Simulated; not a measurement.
A run of the program:

The input input.yaml:

```yaml
crystal:
  lattice:
    - [4.16, 0.0, 0.0]
    - [-2.08, 3.6026656797, 0.0]
    - [0.0, 0.0, 6.82]
  atoms:
    - { symbol: I, position: [0.6666666667, 0.3333333333, 0.75] }
    - { symbol: I, position: [0.3333333333, 0.6666666667, 0.25] }
    - { symbol: Mn, position: [0.0, 0.0, 0.0], spin: 3.999, spin_axis: [0.707107, 0.707107, 0.0] }
kpoints:
  mp_grid: { grid: [5, 5, 3] }
  band_path:
    path:
      - [0.0, 0.0, 0.0]
      - [0.5, 0.0, 0.0]
      - [0.3333333333, 0.3333333333, 0.0]
      - [0.0, 0.0, 0.0]
      - [0.0, 0.0, 0.5]
      - [0.5, 0.0, 0.5]
      - [0.3333333333, 0.3333333333, 0.5]
      - [0.0, 0.0, 0.5]
    npoints: 6
scf:
  occupations: { method: fermi_dirac, width: 0.05 }
hamiltonian:
  xc: pbesol
  pseudopotentials: { kind: all_electron, lapw: { basis_error: 0.002 } }
magnetization:
  noncollinear: true
  spin_orbit: true
output:
  forces: true
  stress: true
  eigenvalues: true
```

Potentials or basis: all-electron LAPW, relativistic spinors.

Command:

```sh
$ dft run input.yaml --threads 4 --pin off --max-ram 12288MiB --backend cpu --events-out ev --progress --plain --runs-dir out
```

Hardware: 4 threads of Intel(R) Xeon(R) 6975P-C (Granite Rapids), on a shared host.

Task: Estimate the wall time of this run.

Result: It took 40 s on 4 threads of Intel(R) Xeon(R) 6975P-C (Granite Rapids), with other jobs on the host, peak memory 1 GiB. Counts: scf iterations 13, plane waves 603, k points 38, bands 78.
